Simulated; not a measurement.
The system is Cu3Pd.

```
Pd Cu
1.0
     3.69000    0.00000    0.00000
     0.00000    3.69000    0.00000
     0.00000    0.00000    3.69000
Pd Cu
1 3
Cartesian
  0.0000 0.0000 0.0000
  1.8450 1.8450 0.0000
  1.8450 0.0000 1.8450
  0.0000 1.8450 1.8450
```

Base run:

```yaml
Program: an electronic-structure code
Functional: r2SCAN
Potentials_or_basis: all-electron LAPW, scalar-relativistic
Cutoff: 269 eV
Density_cutoff: 1078 eV
Basis_error_allowed: 0.002 eV/atom
k_mesh: 7 × 7 × 7
Occupations: fermi-dirac, width 0.05 eV
Spin: no spin polarisation
```

Its results: pressure -2.2 GPa.

Problem. After a change of settings the same cell gave: pressure -10.6 GPa. Which change was it?
A. functional from r2SCAN to LDA
B. functional from r2SCAN to PBEsol; basis error allowed from 0.002 eV/atom to 0.001 eV/atom
C. functional from r2SCAN to PBEsol

Solution. A.

Not every run made on this cell is shown here.

Time and hardware: 4 timed runs behind this (inputs of 4 atoms) took 13 to 16 s of wall time each, on 2 threads of Arm Neoverse V2. The hosts were shared, and the program was a development build.
